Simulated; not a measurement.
## SrMn2As2

Computed with an electronic-structure code (plane waves, PAW, 420 eV cutoff): PBE, scalar-relativistic, collinear spin, Γ-centred 8×8×4 mesh, 0.05 eV Gaussian smearing; PAW files: the program's generated set soft_2.

```xyz
5
Lattice="4.2243 0.0000 0.0000 -2.1121 3.6583 0.0000 0.0000 0.0000 7.2721" Properties=species:S:1:pos:R:3 pbc="T T T"
As    2.1121    1.2194    5.2661
As    0.0000    2.4389    2.0060
Mn    2.1121    1.2194    2.8276
Mn    0.0000    2.4389    4.4445
Sr    0.0000    0.0000    0.0000
```

The chain of runs began from a structure of the Materials Project database, expanded in volume; all values here are this work's own. Such entries can be computed or ordered models and not known phases.

Magnetic state: antiferromagnetic, site spin moments Mn 3.55, -3.55 μB.

The run above is the reference. The same cell was run again with other input settings; several of them aren't fit for production, so the rows show the settings' effect and aren't properties of the material.

```tsv
keys changed	outcome	ΔE (meV/atom)	P (GPa)	gap on the mesh (eV)	cell moment (μB)	largest force component (eV/Å)	SCF iterations	rough core-seconds	new warnings
none (reference)	converged	0.0	0.0	metal	0.00	0.006	–	–	–
scf.occupations.method: "gaussian" → "tetrahedron_uncorrected"; scf.occupations.width: 0.05 → null; basis.ecutwfc: 420 → "14.7 Ry"	converged	5374.4	2.5	metal	0.00	0.805	19	23	band table not solved further; cutoff below recommended
accuracy: "low"; kpoints.mp_grid.grid: [8, 8, 4] → [4, 4, 2]	converged	5.3	-0.3	metal	0.00	0.052	13	13	–
basis.ecutwfc: 420 → "300 eV"	converged	86.2	0.4	metal	0.00	0.043	11	25	cutoff below recommended
accuracy: "low"; scf.initial_density.chi_scale: 0.1	converged	0.0	0.0	metal	0.00	0.006	14	50	–
scf.lower_state_search: "standard"; basis.xc_grid: 2	converged	0.0	0.0	metal	0.00	0.006	14	50	–
```

ΔE is the energy with the smearing extrapolated to zero. It is left out where the change alters the Hamiltonian or the spin treatment. The varied runs start from atomic densities (corrected by the program's trained start where that serves), with the default search for lower states unless a row changes it, while the reference went on from a saved state, so a magnet may end in another state whatever the setting.

Q: What happens with these changes: hamiltonian.xc: "pbe" → "rpbe"; hamiltonian.hubbard: {"sites": [{"species": "Mn", "l": "d", "u_eff": 2.0}], "double_counting": "fll"}?

A: outcome converged, P (GPa) 6.8, gap on the mesh (eV) 0.30, cell moment (μB) 0.00, largest force component (eV/Å) 0.922, SCF iterations 14, rough core-seconds 50.

Q: What happens with these changes: kpoints.mp_grid.grid: [8, 8, 4] → [5, 5, 3]; hamiltonian.xc: "pbe" → "revpbe"?

A: outcome converged, P (GPa) 1.8, gap on the mesh (eV) metal, cell moment (μB) 0.00, largest force component (eV/Å) 0.101, SCF iterations 13, rough core-seconds 22.

1 further run (cut off, refused for memory, with changed atoms or starts, or in doubt) is left out.

Of the reference: The run wasn't fully tested for a lower electronic state. Site moments are of spin, integrated over atomic spheres.

Hardware for the timed runs behind this: 4 threads of Arm Neoverse V2. The hosts were shared, and the program was a development build.
